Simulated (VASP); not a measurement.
Write the native input for VASP 6.6.1 that does the following.

| Property | Result |
| --- | --- |
| Task | single point |
| Functional | PBE |
| Potentials or basis | VASP PAW PBE potentials, release 64 (Ti_sv, O) |
| Cutoff | 520 eV |
| k mesh | 10 × 10 × 6 |
| Occupations | fermi-dirac, width 0.05 eV |
| Spin | no spin polarisation |
| Further INCAR settings | ALGO = Normal; EDIFF = 1e-07; NBANDS = 22 |

The structure of Ti2O lies in POSCAR:

```
Ti2O
1.0
    2.9194000000      0.0000000000      0.0000000000
   -1.4597000000      2.5282745638      0.0000000000
    0.0000000000      0.0000000000      4.7130000000
Ti O
2 1
Direct
    0.3333333333      0.6666666667      0.7212600000
    0.6666666667      0.3333333333      0.2787400000
    0.0000000000      0.0000000000      0.0000000000
```

The input as run:

INCAR

```
SYSTEM = Ti2O
PREC = Accurate
ENCUT = 520
EDIFF = 1E-7
ISMEAR = -1
SIGMA = 0.05
LREAL = .FALSE.
LASPH = .TRUE.
NELM = 60
ALGO = Normal
ISIF = 2
LWAVE = .FALSE.
LCHARG = .FALSE.
GGA = PE
NBANDS = 22
```

KPOINTS

```
regular mesh
0
G
  10 10 6
  0 0 0
```

Potentials or basis: VASP PAW PBE potentials, release 64 (Ti_sv, O).

Launch:

```sh
$ cat potpaw_PBE.64/Ti_sv/POTCAR potpaw_PBE.64/O/POTCAR > POTCAR
$ mpirun -np 1 vasp_std > vasp.out
```

It gave:

```
Pressure               : 12.1 GPa
Largest force          : 1.061 eV/Å
Band gap on the k mesh : none (metal or under the smearing width)
```

Caveat: semilocal functionals often make such compounds metallic where correlation or magnetic order opens a gap, which also shifts bond lengths; forces of over 1 eV/Å show positions far from the minimum, so gaps and moduli don't describe the material at rest.

Wall time 31 s on 1 thread of AMD EPYC 9R45 (Zen 5), on a shared host, peak memory 0.15 GiB.
